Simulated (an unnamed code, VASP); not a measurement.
Given: the input of a run of the unnamed code on AgO.

The input input.yaml:

```yaml
crystal:
  lattice:
    - [0.0, 2.37545547, 2.37545547]
    - [2.37545547, 0.0, 2.37545547]
    - [2.37545547, 2.37545547, 0.0]
  atoms:
    - { symbol: Ag, position: [0.0, 0.0, 0.0] }
    - { symbol: O, position: [0.75, 0.75, 0.75] }
hamiltonian:
  xc: pbe
  pseudopotentials: { kind: paw }
kpoints:
  mp_grid: { grid: [10, 10, 10] }
scf:
  occupations: { method: fermi_dirac, width: 0.05 }
output:
  forces: true
  stress: true
  eigenvalues: true
```

Potentials or basis: unnamed-code PAW.

The run is started by

```sh
$ dft run input.yaml --threads 1 --pin off --max-ram 3584MiB --backend cpu --events-out ev --progress --plain --runs-dir out
```

**Question.** Translate it to VASP 6.6.1. Potentials there: VASP PAW PBE potentials, release 64 (Ag, O).

**Answer.** As run (the cutoff follows the program's own potentials):

File INCAR:

```
SYSTEM = AgO
  ALGO = Normal
  EDIFF = 1E-7
  ENCUT = 520
  GGA = PE
  ISIF = 2
  ISMEAR = -1
  LASPH = .TRUE.
  LCHARG = .FALSE.
  LREAL = .FALSE.
  LWAVE = .FALSE.
  NBANDS = 16
  NELM = 80
  PREC = Accurate
  SIGMA = 0.05
```

Contents of KPOINTS:

```
k-points
0
G
  10 10 10
  0 0 0
```

POSCAR

```
AgO
1.0
    0.0000000000      2.3754554700      2.3754554700
    2.3754554700      0.0000000000      2.3754554700
    2.3754554700      2.3754554700      0.0000000000
Ag O
1 1
Direct
    0.0000000000      0.0000000000      0.0000000000
    0.7500000000      0.7500000000      0.7500000000
```

Potentials or basis: VASP PAW PBE potentials, release 64 (Ag, O).

Command:

```console
$ cat potpaw_PBE.64/Ag/POTCAR potpaw_PBE.64/O/POTCAR > POTCAR
$ mpirun -np 1 vasp_std > vasp.out
```

Both were run:

|  | VASP | unnamed code | unnamed code less VASP |
| --- | --- | --- | --- |
| gap on the k mesh at the Fermi level (eV) | none | none | - |
| pressure (GPa) | 25.6 | 25.7 | +0.14 |

A gap of «none» marks a metal or a gap that the smearing closes. The functional is the same, so the differences come from potentials, cutoffs and numerics. The two sets of potentials don't hold the same shells in valence.

Caveats: an odd number of electrons without spin polarisation forces a metal; a magnetic or distorted state may lie lower; the pressure holds a Pulay correction of +0.5 GPa for the finite cutoff (unnamed code).

Time and hardware:

|  | unnamed code | VASP |
| --- | --- | --- |
| wall time | 2.5 s | not given |
| run on | 1 thread | 1 core |
| processor | Intel Xeon at 2.3 GHz | Intel Xeon Platinum 8488C (Sapphire Rapids) |
| launch command | `dft run input.yaml --threads 1 --pin off --max-ram 3584MiB --backend cpu --events-out ev --progress --plain --runs-dir out` | `mpirun -np 1 vasp_std > vasp.out` |

Each time is that of a single run on a shared host, so it is rough. A time includes anything else that the run computed. The unnamed code was a development build. These times show the scale of the cost.
